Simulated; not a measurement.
**PdTe (TePd-type): zero-pressure volume and bulk modulus with rPW86-PBE + rVV10**

One table from this session's results is given with a row withheld; the runs are named, their logs left out.

Program: an electronic-structure code. Level of theory: DFT rPW86-PBE + rVV10, scalar-relativistic, plane waves, PAW. These are calculated values, not measurements.

### The structure to begin with

The structure is hexagonal, space group P6_3/mmc (No. 194). Conventional cell: a = 4.163 Å, b = 4.163 Å, c = 5.643 Å, α = 90.00°, β = 90.00°, γ = 120.00°. Te (site symmetry -6m2) is surrounded by 6 Pd at 2.79 Å. Pd (site symmetry -3m) has 6 Te at 2.79 Å and 2 Pd at 2.82 Å in its first shell of neighbours.

Coordinates:

```cif
data_structure
_symmetry_space_group_name_H-M 'P 1'
_symmetry_Int_Tables_number 1
_cell_length_a 4.1628
_cell_length_b 4.1628
_cell_length_c 5.6428
_cell_angle_alpha 90.000
_cell_angle_beta 90.000
_cell_angle_gamma 120.000
_cell_volume 84.68
loop_
_atom_site_label
_atom_site_type_symbol
_atom_site_fract_x
_atom_site_fract_y
_atom_site_fract_z
_atom_site_occupancy
Te1 Te 0.33333 0.66667 0.25000 1
Te2 Te 0.66667 0.33333 0.75000 1
Pd1 Pd 0.00000 0.00000 0.00000 1
Pd2 Pd 0.00000 0.00000 0.50000 1
```

An earlier run on this cell at PBE gave 4.38 GPa at 21.171 Å³/atom (6×6×4 mesh), a metal on this mesh, no moment left. The cell is compressed at this level.

The first run:

Contents of input.yaml:

```yaml
crystal:
  lattice:
    - [4.1627984364, 1.0e-10, 0.0]
    - [-2.0813992183, 3.6050891967, 0.0]
    - [0.0, 0.0, 5.6427756867]
  atoms:
    - { symbol: Te, position: [0.3333333333, 0.6666666667, 0.25] }
    - { symbol: Te, position: [0.6666666667, 0.3333333333, 0.75] }
    - { symbol: Pd, position: [0.0, 0.0, 0.0], spin: 0.05 }
    - { symbol: Pd, position: [0.0, 0.0, 0.5], spin: 0.05 }
basis:
  ecutwfc: 420
  ecutrho_ratio: 4
kpoints:
  mp_grid: { grid: [6, 6, 4] }
hamiltonian:
  xc: { exchange: rpw86, correlation: pbe }
  dispersion: rvv10
scf:
  occupations: { method: gaussian, width: 0.05 }
output:
  forces: true
  stress: true
  eigenvalues: true
  populations: true
magnetization:
  spin_polarized: true
relax:
  f_tol: 0.02
  max_steps: 40
  cell: { stress_tol: 0.2, fix: [volume] }
checkpoint:
  read: start.run
  write: ck
  compress: false
  write_wavefunctions: false
  write_every: 100000
```

start.run holds the state of a PBE run on this cell.

Run with:

```
$ dft run input.yaml --threads 4 --pin off --max-ram 8192MiB --backend cpu --events-out ev --progress --plain --runs-dir out
```

Among the steps run: At the given cell; Stepping to 22.317 Å³/atom; Stepping to 22.800 Å³/atom; Volume × 0.98 of the new zero; Volume × 1.02 of the new zero; Volume × 0.96 of the new zero; Volume × 1.04 of the new zero.

One of the session's tables, all rows but one given; the rest of the session is left out.

It belongs to the step «Energy and pressure against volume». 

```
volume (Å³/atom)  energy (meV/atom)  pressure (GPa)
          21.888              11.30            4.12
          22.344               2.79            1.97
          22.800               0.00            0.05
          23.256                  ?               ?
          23.712               9.17           -3.17
```

Q: Estimate the row for volume (Å³/atom) = 23.256 from the others.

Worked estimate for «energy (meV/atom)». A straight line through the neighbours (22.800, 0.00) and (23.712, 9.17) gives 0.00 + (9.17 − 0.00) × (23.256 − 22.800) / (23.712 − 22.800) = 4.58; a parabola fitted to 3 rows on both sides gives 2.13.

As computed: energy (meV/atom): 2.34; pressure (GPa): -1.66. In «energy (meV/atom)» the line misses by +2.24 and the parabola by -0.21.

To keep in mind: Warnings in the runs' records: seeded moment not kept.

Time and hardware: 8 of the runs behind this (inputs of 4 atoms) took 6.5 to 11 s of wall time each (median 8.1 s), on 4 threads of Arm Neoverse V1. Of these: PBE fixed-volume relaxation, 6.5 s. The hosts were shared, and the program was a development build.
